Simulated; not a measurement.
# YScO₂: what symmetry allows forces and stress to be

```yaml
crystal:
  lattice:
    - [1.79327, 1.03535, 6.13181]
    - [-1.79327, 1.03535, 6.13181]
    - [0.00000, -2.07069, 6.13181]
  atoms:
    - { symbol: Y, position: [0.51223, 0.51223, 0.51223] }
    - { symbol: Sc, position: [0.00000, 0.00000, 0.00000] }
    - { symbol: O, position: [0.10998, 0.10998, 0.10998] }
    - { symbol: O, position: [0.89002, 0.89002, 0.89002] }
```

Method: DFT PBE, scalar-relativistic, plane waves, PAW.

Cutoff 420 eV; k points 12×12×12 on the computed 4-atom cell (Γ-centred); Gaussian smearing, width 0.10 eV; no spin polarisation.

This distorted cell has space group R3m, with 6 operations.

Question: Without a calculation: in which directions can each atom feel a force?

Answer: A force must be left unchanged by every operation that keeps its atom in place, so it lies in the space that those operations leave fixed. Atoms that the group maps onto each other feel forces of one size.
| atom | site symmetry | operations at the site | equivalent to atom | allowed force (Cartesian) |
| --- | --- | --- | --- | --- |
| Y1 | 3m | 6 | 1 | along (0.00, 0.00, 1.00) |
| Sc2 | 3m | 6 | 2 | along (0.00, 0.00, 1.00) |
| O3 | 3m | 6 | 3 | along (0.00, 0.00, 1.00) |
| O4 | 3m | 6 | 4 | along (0.00, 0.00, 1.00) |

That leaves 4 independent force components of 12, tied by 1 condition that the forces sum to zero, so 3 remain. A relaxation in this cell that keeps the symmetry moves the atoms in these directions alone.

Question: And the stress tensor?

Answer: It must be invariant under the point group, which leaves 2 independent components: yz, xz, xy vanish; xx = yy.

Question: Do the computed values obey this?

Answer: Yes. Forces (eV/Å):
```
Y1   0.000  0.000 -2.069
Sc2  0.000  0.000  1.057
O3   0.000  0.000  0.397
O4   0.000  0.000  0.616
```

Stress (GPa, compression positive, xx yy zz yz xz xy): 0.64 0.64 -1.89 0.00 0.00 0.00. The program imposes the same operations on density, forces and stress, so this confirms the analysis and is no independent test of the calculation.

The PBE single point behind this (4 atoms in its input) took 12 s on one thread (processor not recorded). The program was a development build.
